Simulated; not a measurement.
Trial structures of NbTe4: starts and ends

These are results of DFT PBE, scalar-relativistic, plane waves, PAW, not measurements. Settings: cutoff 420 eV, Γ-centred meshes spaced at most about 0.3 Å⁻¹, and about 0.25 Å⁻¹ or finer for metals (2π included), Gaussian smearing. Collinear spin in cells that started with moments and kept them past the coarse steps, no spin elsewhere.

Each guess was relaxed in cell and atoms at zero pressure, within the symmetry of its start. These are static total energies at zero pressure. Coordination counts Te atoms around Nb (those within 1.25 times the shortest such distance or 1.15 times the sum of covalent radii, 1.27 where that leaves under three; a plus sign parts nearer from farther groups; the shortest distance is added where it exceeds 1.18 times the sum of covalent radii).

| guess | made from | start group | V start (Å³/atom) | end group | V end (Å³/atom) | coordination at the end | gap on mesh (eV) | largest moment (μB) | E over the lowest end (meV/atom) |
| --- | --- | --- | --- | --- | --- | --- | --- | --- | --- |
| 1 | random cell | Pm-3m | 30.1 | Pm-3m | 36.5 | Nb 12+8 from 4.0 Å | 0 | 3.1 | 1456 |
| 2 | random cell | P6/mmm | 33.5 | P6/mmm | 35.6 | Nb 2+6 | 0 | 0.4 | 594 |
| 3 | a cell as deposited in COD | P4cc | 29.4 | P4/mcc | 30.4 | Nb 8 | 0 | - | 0 |
| 4 | random cell | F-43m | 35.3 | ? | ? | ? | ? | ? | ? |

Guess 4 as it starts:

```yaml
crystal:
  lattice:
    - [0.00000, 4.45142, 4.45142]
    - [4.45142, 0.00000, 4.45142]
    - [4.45142, 4.45142, 0.00000]
  atoms:
    - { symbol: Nb, position: [0.25000, 0.25000, 0.25000] }
    - { symbol: Te, position: [0.61239, 0.61239, 0.61239] }
    - { symbol: Te, position: [0.61239, 0.61239, 0.16284] }
    - { symbol: Te, position: [0.61239, 0.16284, 0.61239] }
    - { symbol: Te, position: [0.16284, 0.61239, 0.61239] }
```

Task: Predict the end of this guess and its energy over the lowest end.

Result: It ends in space group F-43m (No. 216), with a = 8.921 Å, 35.5 Å³/atom and no gap, with moments up to 3.0 μB. It lies 1.29 eV/atom over the lowest end, above guess 2 and below guess 1. Counting Te atoms around Nb, this end has Nb 12 from 3.7 Å and the lowest (guess 3) has Nb 8. The lowest (guess 3) holds Te–Te pairs (shortest 3.00 Å); in this end the shortest Te–Te distance is 3.15 Å, near bonding range too.

```cif
data_structure
_symmetry_space_group_name_H-M 'P 1'
_symmetry_Int_Tables_number 1
_cell_length_a 6.3081
_cell_length_b 6.3081
_cell_length_c 6.3081
_cell_angle_alpha 60.000
_cell_angle_beta 60.000
_cell_angle_gamma 60.000
_cell_volume 177.49
loop_
_atom_site_label
_atom_site_type_symbol
_atom_site_fract_x
_atom_site_fract_y
_atom_site_fract_z
_atom_site_occupancy
Nb1 Nb 0.25000 0.25000 0.25000 1
Te1 Te 0.12549 0.62484 0.62484 1
Te2 Te 0.62484 0.12549 0.62484 1
Te3 Te 0.62484 0.62484 0.12549 1
Te4 Te 0.62484 0.62484 0.62484 1
```

Energies over the elements count from the elements' standard structures at the same level, with no fitted energy shifts.

Task: Is the lowest end bound against the elements?

Result: Yes: its formation energy is −0.32 eV/atom. A negative formation energy is needed for stability but isn't enough: competing phases decide.

Spin–orbit coupling, which can matter for Te, is left out. The reference form of Te is held partly by dispersion forces, which this level lacks. Another magnetic order may lie lower. Cells relaxed within their symmetry can be saddle points. Some structure types and database cells were kept out of the candidates from the start, so a known form may be missing.

Run times: 4 of the runs behind this (PBE cell relaxation; inputs of 5 to 10 atoms) needed 5.1 to 8.5 min of wall time each, on one thread of Intel Xeon at 2.5 GHz (Skylake/Cascade Lake). Launch command: `dft run input.yaml --threads 1 --pin off --max-ram 2560MiB --backend cpu --events-out ev --progress --plain --runs-dir out`. The hosts were shared, and the program was a development build.
